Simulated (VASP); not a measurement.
Crystal: InBi.

```
CELL_PARAMETERS angstrom
4.95890 0.00000 0.00000
0.00000 4.95890 0.00000
0.00000 0.00000 4.83960
ATOMIC_POSITIONS crystal
In 0.00000 0.00000 0.00000
In 0.50000 0.50000 0.00000
Bi 0.00000 0.50000 0.39180
Bi 0.50000 0.00000 0.60820
```

| Quantity | Value |
| --- | --- |
| Program | VASP 6.6.1 |
| Task | relaxation of cell and atoms |
| Functional | AM05 |
| Potentials or basis | VASP PAW PBE potentials, release 64 (In_d, Bi_d) |
| Cutoff | 600 eV |
| k mesh | 8 × 8 × 8 |
| Occupations | gaussian, width 0.03 eV |
| Spin | no spin polarisation |

At the start: pressure -0.5 GPa; volume 29.75 Å³/atom.

Question: Where does the relaxation end?

Answer: Over 15 steps the energy falls by 3.1 meV/atom and the volume is 29.27 Å³/atom (-1.6 %); space group P4/nmm (No. 129, to 0.05 Å).

The path:
```tsv
step	energy change (eV)	largest force (eV/Å)	pressure (GPa)	volume (Å³)
1	0.0000	0.1259	-0.50	119.01
2	-0.0062	0.1326	0.13	117.42
3	-0.0066	0.1359	0.43	116.69
4	-0.0106	0.0725	0.24	116.97
5	-0.0113	0.0436	0.15	117.12
6	-0.0113	0.0376	0.15	117.15
7	-0.0116	0.0262	-0.11	117.69
8	-0.0116	0.0295	-0.09	117.60
9	-0.0119	0.0278	-0.06	117.51
10	-0.0121	0.0275	-0.04	117.41
11	-0.0121	0.0262	-0.01	117.20
12	-0.0122	0.0286	-0.03	117.32
13	-0.0123	0.0223	0.02	117.15
14	-0.0124	0.0176	0.08	116.97
15	-0.0125	0.0096	0.05	117.06
```

Final structure:
```
In Bi
1.0
     4.89980    0.00000    0.00000
     0.00000    4.89980    0.00000
     0.00000    0.00000    4.87600
In Bi
2 2
Direct
  0.00000 0.00000 0.00000
  0.50000 0.50000 0.00000
  0.00000 0.50000 0.40054
  0.50000 0.00000 0.59946
```

Caveat: the PAW data sets were made with another functional, which shifts forces and pressure a little.

Time and hardware: the AM05 cell relaxation behind this (4 atoms in its input) took 19 min of wall time on one MPI rank of Intel Xeon 6975P-C (Granite Rapids). The command was `mpirun -np 1 vasp_std > vasp.out`. The host was shared with other jobs, which can slow a run.
